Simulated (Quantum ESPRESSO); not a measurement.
The system is CuI (Marshite).

```
I Cu
1.0
     0.00000    3.03150    3.03150
     3.03150    0.00000    3.03150
     3.03150    3.03150    0.00000
I Cu
1 1
Direct
  0.00000 0.00000 0.00000
  0.75000 0.75000 0.75000
```

Base run:

| Quantity | Value |
| --- | --- |
| Program | Quantum ESPRESSO 7.5 |
| Functional | PBE |
| Potentials or basis | PseudoDojo 0.4.1 SR PBE standard |
| Cutoff | 1252 eV |
| Density cutoff | 5007 eV |
| k mesh | 8 × 8 × 8 |
| Occupations | fermi-dirac, width 0.05 eV |
| Spin | no spin polarisation |

Its results: band gap on the k mesh 1.09 eV, direct.

Q: The run is repeated on the same cell with these changes: potentials or basis from PseudoDojo 0.4.1 SR PBE standard to SG15 PBE 1.2; cutoff from 1252 eV to 1020 eV; density cutoff from 5007 eV to 4082 eV; valence electrons from 26 to 36. What comes out?

A: Band gap on the k mesh 1.19 eV, direct.

Caveats: spin-orbit coupling is left out, which moves the levels of the heavy elements.

Not every run made on this cell is shown here.

Cost: of two timed runs behind this (PBE band structure; inputs of 2 atoms), the shorter needed 1.8 min of wall time and the longer 2.8 min, on one thread of Arm Neoverse V1 or Intel Xeon Platinum 8488C (Sapphire Rapids). The hosts were shared, so the times are rough.
